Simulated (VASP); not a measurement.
Eu2O3:

```
Eu O
1.0
     3.78830    0.00000    0.00000
    -1.89415    3.28076    0.00000
     0.00000    0.00000    5.82084
Eu O
2 3
Cartesian
  0.0000 2.1872 1.4112
  1.8941 1.0936 4.4096
  0.0000 2.1872 3.7900
  1.8941 1.0936 2.0309
  0.0000 0.0000 0.0000
```

Measurements of this composition are mostly on another form, of space group No. 206.

- Program: VASP 6.6.1
- Task: single point
- Functional: PBE
- Potentials or basis: VASP PAW PBE potentials, release 64 (Eu, O)
- Cutoff: 520 eV
- k mesh: 8 × 8 × 5
- Occupations: fermi-dirac, width 0.05 eV
- Spin: collinear spin, ferromagnetic start
- Starting moments: [7.0, 7.0, 0.0, 0.0, 0.0] μB

On this cell: pressure 1.6 GPa; largest force 0.096 eV/Å; net moment 12.00 μB per cell; site moments Eu +6.05; O -0.14, -0.19 μB; band gap on the k mesh none (metal or under the smearing width).

The same run follows on a disturbed copy (atoms moved at random, drawn with an rms of 0.05 Å):

```
Eu O
1.0
     3.78830    0.00000    0.00000
    -1.89415    3.28076    0.00000
     0.00000    0.00000    5.82084
Eu O
2 3
Direct
  0.32706 0.65422 0.24437
  0.66194 0.32901 0.75918
  0.33672 0.67848 0.64136
  0.66297 0.32181 0.35806
  0.99463 0.01550 0.00595
```

Problem. What does the disturbed cell give?

Solution. The energy (extrapolated to zero smearing) moves by +11.0 meV/atom; pressure 1.7 GPa; largest force 0.767 eV/Å; net moment 12.00 μB per cell; site moments Eu +6.04, +6.06; O -0.14, -0.15, -0.17 μB; band gap on the k mesh none (metal or under the smearing width).

Forces on the atoms (eV/Å):
```
Eu   0.015  0.152  0.210
Eu   0.003  0.279 -0.293
O   -0.016 -0.449  0.621
O   -0.145  0.202 -0.357
O    0.144 -0.184 -0.182
```

Stress tensor (GPa, compression positive):
```
 0.05  0.07 -0.03
 0.07  1.35  0.24
-0.03  0.24  3.63
```

Caveats: spin-orbit coupling is left out, which moves the levels of the heavy elements; without U or exact exchange the f levels are misplaced, which can close gaps and shift moments and volumes.

Timing: of two timed runs behind this (PBE single point; inputs of 5 atoms), the shorter needed 7.1 min of wall time and the longer 31 min, on one MPI rank of Intel Xeon 6975P-C (Granite Rapids). Launch command: `mpirun -np 1 vasp_std > vasp.out`. The hosts were shared with other jobs.
